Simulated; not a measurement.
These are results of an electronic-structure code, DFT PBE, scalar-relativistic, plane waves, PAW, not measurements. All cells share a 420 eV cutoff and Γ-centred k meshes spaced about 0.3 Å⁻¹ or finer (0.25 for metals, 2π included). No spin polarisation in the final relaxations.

Temperature and zero-point effects are left out. All come from trial cells, and lower structures may exist.

**Question.** Which of these relaxed structures of Ba2Bi3 is the lowest in energy?
A.

```xyz
5
Lattice="5.1138 0.0000 0.0000 -2.5569 4.4286 0.0000 0.0000 0.0000 10.1959" Properties=species:S:1:pos:R:3 pbc="T T T"
Ba    2.5569    1.4762    8.3238
Ba    0.0000    2.9524    1.8721
Bi    2.5569    1.4762    4.5242
Bi    0.0000    2.9524    5.6716
Bi    0.0000    0.0000    0.0000
```

B.

```xyz
5
Lattice="-2.4443 3.9608 5.1326 2.4443 -3.9608 5.1326 2.4443 3.9608 -5.1326" Properties=species:S:1:pos:R:3 pbc="T T T"
Ba    0.0000    0.0000    7.9862
Ba    0.0000    0.0000    2.2790
Bi    0.0000    2.3320    5.1326
Bi    2.4443    1.6289    0.0000
Bi    0.0000    3.9608    0.0000
```

C.

```xyz
5
Lattice="4.7744 0.0000 0.0000 0.0000 5.2379 0.0000 0.0000 0.0000 8.1764" Properties=species:S:1:pos:R:3 pbc="T T T"
Ba    0.0000    2.6190    4.0882
Ba    2.3872    2.6190    0.0000
Bi    2.3872    0.0000    2.4951
Bi    2.3872    0.0000    5.6813
Bi    0.0000    0.0000    0.0000
```

**Answer.** B. It has space group Immm (No. 71); the next, C, with space group Pmmm (No. 47), lies 61 meV/atom higher. Counting all near atoms (those within 1.25 times the shortest distance at each site; a plus sign parts nearer from farther groups; a slash parts the counts of unlike sites), the lowest has Ba 8+3, Bi 4+4/9 and the next has Ba 8/8+10, Bi 8/9.

These runs have no spin–orbit coupling, which can matter for Bi. With atoms moved at random, Immm came back. Without a clear test, and held by symmetry: Pmmm and P-3m1. The Immm cell has the structure into which a measured cell (COD) relaxes. Some structure types and database cells were kept out of the candidates from the start, so a known form may be missing.

Time and hardware: 8 of the runs behind this (PBE cell relaxation; inputs of 5 atoms) took 57 s to 5.5 min of wall time each (median 2.6 min), on one thread of Intel Xeon at 2.7 GHz. Launch command: `dft run input.yaml --threads 1 --pin off --max-ram 2560MiB --backend cpu --events-out ev --progress --plain --runs-dir out`. The hosts were shared, and the program was a development build.
